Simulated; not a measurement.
# RaF2 (Fm-3m): further runs, part 2 of 2

The steps go on from the part before.

## 4. Ladder of functionals, exchange-only PBE, non-collinear spin, ferromagnetic start (atoms moved at random, drawn with an rms of 0.15 Å)

File input.yaml:

```yaml
crystal:
  lattice:
    - [0.0, 3.184, 3.184]
    - [3.184, 0.0, 3.184]
    - [3.184, 3.184, 0.0]
  atoms:
    - { symbol: Ra, position: [0.007107, -0.018165, -0.028491], spin: 0.5, spin_axis: [0.5, 0.0, 0.0] }
    - { symbol: F, position: [0.76932, 0.737924, 0.761033] }
    - { symbol: F, position: [0.233002, 0.227826, 0.256603] }
hamiltonian:
  xc: { exchange: pbe, correlation: none }
  pseudopotentials: { kind: paw, partial_waves: polarizable }
magnetization:
  noncollinear: true
  spin_orbit: false
kpoints:
  mp_grid: { grid: [7, 7, 7] }
scf:
  occupations: { method: fermi_dirac, width: 0.025 }
output:
  forces: true
  stress: true
  eigenvalues: true
  xc_energy_on_converged_density: [lda, pbe, pbesol, rpbe, revpbe, blyp]
```

Potentials or basis: built-in PAW earlier set with built-in PAW polarizable.

Command:

```bash
$ dft run input.yaml --threads 2 --pin off --max-ram 5120MiB --backend cpu --events-out ev --progress --plain --runs-dir out
```

Output:

```text
Warning: RAYON_NUM_THREADS=2 ignored (pool sized by the plan → 2); use --threads N
Engine: dft, aarch64-unknown-linux-gnu
Pseudopotentials: kind: paw
Pseudopotential: Ra, paw, valence charge 20, recommended cutoff 540 eV (normal), Ra.paw
Pseudopotential: F, paw, valence charge 7, recommended cutoff 420 eV (normal), F.paw
Functional definition: unnamed
  exchange = pbe_x
  correlation = 0
this run first makes a single point of its starting geometry on two collinear spin channels, or without spin where it has no moments, for its own SCFs to start from. `scf.lower_state_search: off` leaves that single point out
Crystal: 3 atoms, lattice volume = 64.558 Å³
Basis set: ecut = 540 eV, 1837 PW (Γ), exchange–correlation on 80×80×80 points (8 copies of the dense FFT grid, shifted against one another)
[... 96 lines left out ...]
        1.457777       0.638522      10.108421
  P = ⅓ Tr σ = 9.9396 GPa (99.396 kbar)
--- E_xc of listed functionals on the converged density (eV per cell; not total energies) ---
  on the closing iteration's output density plus the core of the run's pseudopotentials (for a meta-GGA, its output tau too, plus the cores' where a run under it adds that), as the run's own E_xc is; on PAW an entry holds the one-centre parts besides; self-consistent for {"exchange":"pbe","correlation":"none","exx":null} alone
  E_xc = -12211.058141  lda
  E_xc = -12590.910729  pbe
  E_xc = -12402.234828  pbesol
  E_xc = -12612.611581  rpbe
  E_xc = -12606.491760  revpbe
  E_xc = -12628.502796  blyp
--- Band table (eV; the first three rows and the last of 172) ---
  k-point 0: bands = ["-52.0965", "-52.0965", "-52.0961", "-52.0961", "-52.0864", "-52.0864", "-52.0800", "-52.0800", "-52.0766", "-52.0766", "-18.5103", "-18.5103", "-12.8893", "-12.8893", "-12.8329", "-12.8329", "-0.1863", "-0.1863", "-0.1110", "-0.1110", "-0.0533", "-0.0533", "4.6511", "4.6511", "4.7015", "4.7015", "4.7440", "4.7440", "5.7951", "5.7951", "5.9085", "5.9085", "6.1003", "6.1003", "12.0449", "12.0449", "15.9544", "15.9544", "16.0112", "16.0112", "17.9551", "17.9551"]
  k-point 1: bands = ["-52.0965", "-52.0965", "-52.0961", "-52.0961", "-52.0864", "-52.0864", "-52.0800", "-52.0800", "-52.0765", "-52.0765", "-18.4900", "-18.4900", "-12.9124", "-12.9124", "-12.8517", "-12.8517", "-0.2419", "-0.2419", "-0.1676", "-0.1676", "-0.0955", "-0.0955", "4.7291", "4.7291", "4.7778", "4.7778", "4.9452", "4.9452", "5.7523", "5.7523", "5.8276", "5.8276", "6.0764", "6.0764", "12.5441", "12.5441", "15.7993", "15.7993", "15.9682", "15.9682", "17.7359", "17.7359"]
  k-point 2: bands = ["-52.0965", "-52.0965", "-52.0960", "-52.0960", "-52.0864", "-52.0864", "-52.0800", "-52.0800", "-52.0765", "-52.0765", "-18.4435", "-18.4435", "-12.9680", "-12.9680", "-12.8914", "-12.8914", "-0.3696", "-0.3696", "-0.2736", "-0.2736", "-0.1824", "-0.1824", "4.8786", "4.8786", "4.9149", "4.9149", "5.3691", "5.3691", "5.5538", "5.5538", "5.8515", "5.8515", "6.0704", "6.0704", "13.6319", "13.6319", "15.5586", "15.5586", "15.9443", "15.9443", "16.8688", "16.8688"]
  k-point 171: bands = ["-52.0964", "-52.0964", "-52.0960", "-52.0960", "-52.0863", "-52.0863", "-52.0800", "-52.0800", "-52.0765", "-52.0765", "-18.3967", "-18.3967", "-13.0070", "-13.0070", "-12.9400", "-12.9400", "-0.5285", "-0.5285", "-0.3823", "-0.3823", "-0.2933", "-0.2933", "5.0009", "5.0009", "5.1138", "5.1138", "5.2576", "5.2576", "5.7622", "5.7622", "5.9912", "5.9912", "6.1540", "6.1540", "14.4006", "14.4006", "15.5606", "15.5606", "16.0101", "16.0101", "16.6300", "16.6300"]
```

Run time: 84 s. Hardware: 2 threads of Arm Neoverse V2, shared host; peak memory 1.4 GiB.

Results:

```
Free energy            : -16815.6932 eV
Pressure               : 9.9 GPa
Largest force          : 0.918 eV/Å
Band gap on the k mesh : 5.89 eV, indirect (least direct gap 5.94 eV)
Net moment             : 0.00 μB per cell
Absolute moment        : 0.00 μB per cell
```

Forces on the atoms (eV/Å):
```
Ra   0.673  0.604  0.099
F   -0.484 -0.603 -0.496
F   -0.190 -0.002  0.397
```

Stress tensor (GPa, compression positive):
```
 9.80  2.14  1.46
 2.14  9.91  0.64
 1.46  0.64 10.11
```

Moments on the atoms (μB; x, y, z):
```
Ra  0.00 0.00 0.00
F   0.00 0.00 0.00
F   0.00 0.00 0.00
```

Caveat: odd divisions of the mesh miss points on the zone boundary, where band edges often lie, so the gap on the mesh can be too wide; spin-orbit coupling is left out, which moves the levels of the heavy elements; the PAW data sets come from PBE, with cores solved anew for the run's functional, which leaves a small shift of forces and pressure; the starting moments weren't kept. A k mesh can miss the band edges.

## 5. The reference run

An earlier run on the cell as given: functional PBE; potentials or basis built-in PAW earlier set; cutoff 540 eV (not typed: the program's choice for these potentials); k mesh 7 × 7 × 7; occupations fermi-dirac, width 0.05 eV; no spin polarisation.

- Pressure: 1.9 GPa
- Band gap on the k mesh: 6.09 eV, indirect (least direct gap 6.23 eV)

## 6. The runs side by side

| task | level | potentials or basis | spin | cell | k mesh | smearing | method | other keys | gap on the mesh (eV) | pressure (GPa) |
| --- | --- | --- | --- | --- | --- | --- | --- | --- | --- | --- |
| phonons | RPBE | built-in PAW earlier set with built-in PAW polarizable | off | as given | 5 × 5 × 5 | fixed | - | hamiltonian.xc = rpbe | 6.36 | - |
| phonons | r2SCAN+rVV10 | built-in PAW earlier set | off | as given | 6 × 6 × 6 | fixed | fd | - | 6.50 | - |
| ladder of functionals | exchange-only PBE | built-in PAW earlier set with built-in PAW polarizable | non-collinear, ferromagnetic start | atoms moved at random, drawn with an rms of 0.15 Å | 7 × 7 × 7 | fermi-dirac 0.025 eV | - | - | 5.89 | 9.9 |
| single point | PBE | built-in PAW earlier set | off | as given | 7 × 7 × 7 | fermi-dirac 0.05 eV | - | - | 6.09 | 1.9 |

Alike in all rows: cutoff (eV) 540.

Caveats: spin-orbit coupling is left out, which moves the levels of the heavy elements; odd divisions of the mesh miss points on the zone boundary, where band edges often lie, so the gap on the mesh can be too wide (some runs); the PAW data sets come from PBE, with cores solved anew for the run's functional, which leaves a small shift of forces and pressure (some runs); the starting moments weren't kept (some runs).

Total energies depend on the potentials used, so only differences within one code and one set of settings carry meaning.
